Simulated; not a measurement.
**Density of states of ZrCl**

```cif
data_structure
_symmetry_space_group_name_H-M 'R-3m:H'
_symmetry_Int_Tables_number 166
_cell_length_a 3.4450
_cell_length_b 3.4450
_cell_length_c 27.1724
_cell_angle_alpha 90.000
_cell_angle_beta 90.000
_cell_angle_gamma 120.000
_cell_volume 279.27
loop_
_atom_site_label
_atom_site_type_symbol
_atom_site_symmetry_multiplicity
_atom_site_Wyckoff_symbol
_atom_site_fract_x
_atom_site_fract_y
_atom_site_fract_z
_atom_site_occupancy
Zr1 Zr 6 c 0.33333 0.66667 0.78969 1
Cl1 Cl 6 c 0.66667 0.33333 0.72583 1
```

The runs use the primitive cell with vectors (1.722, 0.994, 9.057), (-1.722, 0.994, 9.057), (0.000, -1.989, 9.057) Å, to which the k mesh refers.

Structure from Materials Project entry mp-27440 (possibly hypothetical), not relaxed further.

Computed with an electronic-structure code, DFT, r2SCAN, all-electron LAPW, scalar-relativistic.

The runs use a Γ-centred 14×14×14 k mesh, Fermi–Dirac smearing of 0.08 eV, basis error target 0.5 meV/atom, no spin polarisation.

Problem. Which of the resolved shells contributes most within 0.3 eV of the Fermi level?

Solution. Zr 4d, with 94 % of all states there; Cl 3p follows with 2 %.

Problem. Where is the centre of the filled Zr 4d states between -14 eV and the top of the filled states?

Solution. -2.63 eV from the Fermi level.

Problem. Tabulate the density of states.

Solution. States per eV and cell, averaged over 0.6 eV, from -7.6 to 2.4 eV, with energies (bin centres) from the Fermi level; empty bins are left out. The partial columns, the largest 4 alone, are projections on Löwdin-orthogonalised atomic shells (those that the program's projection atoms carry: the occupied ones and, for some elements, an empty d or f shell; other empty shells have no column), summed over atoms of an element. Weights on diffuse s and p shells depend on that basis and aren't pure angular character.
```json
{"E (eV)": "-7.4", "total": "3.67", "Zr 4d": "0.37", "Cl 3p": "3.09", "Zr 5s": "0.16", "Cl 3s": "0.01"}
{"E (eV)": "-6.8", "total": "2.57", "Zr 4d": "0.24", "Cl 3p": "2.14", "Zr 5s": "0.14", "Cl 3s": "0.02"}
{"E (eV)": "-6.2", "total": "7.77", "Zr 4d": "0.77", "Cl 3p": "6.51", "Zr 5s": "0.27", "Cl 3s": "0.12"}
{"E (eV)": "-5.6", "total": "4.53", "Zr 4d": "0.47", "Cl 3p": "3.97", "Zr 5s": "0.05", "Cl 3s": "0.01"}
{"E (eV)": "-5.0", "total": "1.46", "Zr 4d": "0.16", "Cl 3p": "1.28", "Zr 5s": "0.00", "Cl 3s": "0.00"}
{"E (eV)": "-3.2", "total": "0.02", "Zr 4d": "0.00", "Cl 3p": "0.00", "Zr 5s": "0.01", "Cl 3s": "0.00"}
{"E (eV)": "-2.6", "total": "1.76", "Zr 4d": "0.73", "Cl 3p": "0.31", "Zr 5s": "0.59", "Cl 3s": "0.02"}
{"E (eV)": "-2.0", "total": "3.17", "Zr 4d": "2.57", "Cl 3p": "0.21", "Zr 5s": "0.29", "Cl 3s": "0.00"}
{"E (eV)": "-1.4", "total": "4.03", "Zr 4d": "3.13", "Cl 3p": "0.26", "Zr 5s": "0.34", "Cl 3s": "0.02"}
{"E (eV)": "-0.8", "total": "0.69", "Zr 4d": "0.61", "Cl 3p": "0.03", "Zr 5s": "0.02", "Cl 3s": "0.00"}
{"E (eV)": "-0.2", "total": "0.37", "Zr 4d": "0.34", "Cl 3p": "0.01", "Zr 5s": "0.00", "Cl 3s": "0.00"}
{"E (eV)": "0.4", "total": "2.43", "Zr 4d": "2.26", "Cl 3p": "0.07", "Zr 5s": "0.01", "Cl 3s": "0.01"}
{"E (eV)": "1.0", "total": "5.37", "Zr 4d": "4.67", "Cl 3p": "0.48", "Zr 5s": "0.03", "Cl 3s": "0.02"}
{"E (eV)": "1.6", "total": "2.67", "Zr 4d": "2.31", "Cl 3p": "0.21", "Zr 5s": "0.03", "Cl 3s": "0.03"}
{"E (eV)": "2.2", "total": "3.02", "Zr 4d": "2.60", "Cl 3p": "0.21", "Zr 5s": "0.05", "Cl 3s": "0.03"}
```

The run behind this (4 atoms in its input) took 6.8 min on one thread of Arm Neoverse V1. The command was `dft run input.yaml --threads 1 --pin off --max-ram 4096MiB --backend cpu --events-out ev --progress --plain --runs-dir out`. The host was shared, and the program was a development build.
